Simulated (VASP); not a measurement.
## BaSi2 in VASP: convergence with k mesh

BaSi2:

```xyz
3
Lattice="4.0620 0.0000 0.0000 -2.0310 3.5178 0.0000 0.0000 0.0000 5.4091" Properties=species:S:1:pos:R:3 pbc="T T T"
Ba    0.0000    0.0000    0.0000
Si    0.0000    2.3452    2.3571
Si    2.0310    1.1726    3.0520
```

The cell is a database's computed one.

```yaml
Program: VASP 6.6.1
Task: single point
Functional: r2SCAN
Potentials_or_basis: VASP PAW PBE potentials, release 64 (Ba_sv, Si)
Cutoff: 520 eV
k_mesh: 2 × 2 × 1
Occupations: gaussian, width 0.02 eV
Spin: no spin polarisation
```

These are the settings of the first run; the series varies k mesh, with any setting tied to it.

Hardware: 1 thread of AMD EPYC 9R45 96-Core Processor (Zen 5), on a shared host.

```
     k mesh  energy less the tightest run, at zero smearing (meV/atom)  pressure (GPa)  largest force (eV/Å)  gap on the mesh (eV)  SCF cycles  CPU time (s)  peak memory (GiB)
  2 × 2 × 1                                                     445.66           -6.65                 2.680                 0.108          28            24               0.16
  3 × 3 × 2                                                      46.01           -0.67                 0.531                 0.000          24            35               0.16
  4 × 4 × 3                                                       6.19           -0.12                 0.109                 0.000          20            38               0.17
  6 × 6 × 4                                                      -2.08           -0.04                 0.179                 0.000          21            87               0.18
  7 × 7 × 5                                                      -3.65           -0.02                 0.002                 0.000          19           110               0.18
  9 × 9 × 6                                                       0.05            0.01                 0.017                 0.000          19           190               0.22
10 × 10 × 7                                                       0.64           -0.02                 0.044                 0.000          21           280               0.23
12 × 12 × 8                                                       0.00           -0.03                 0.061                 0.000          21           430               0.28
```

Against the tightest run, the energy stays within 1 meV/atom from 9 × 9 × 6 on; the pressure stays within 0.1 GPa from 4 × 4 × 3 on; the gap on the mesh stays within 0.01 eV from 3 × 3 × 2 on. Not settled before the last step: the largest force (to 0.005 eV/Å). Meshes of other sizes hit other points, so gaps and Fermi surfaces needn't settle smoothly. The tightest run that finished is the yardstick and may itself not be fully converged.

Caveat, for the tightest run too: the PAW data sets were made with another functional, which shifts forces and pressure a little. Spin-orbit coupling is left out, which matters for the levels of Ba.
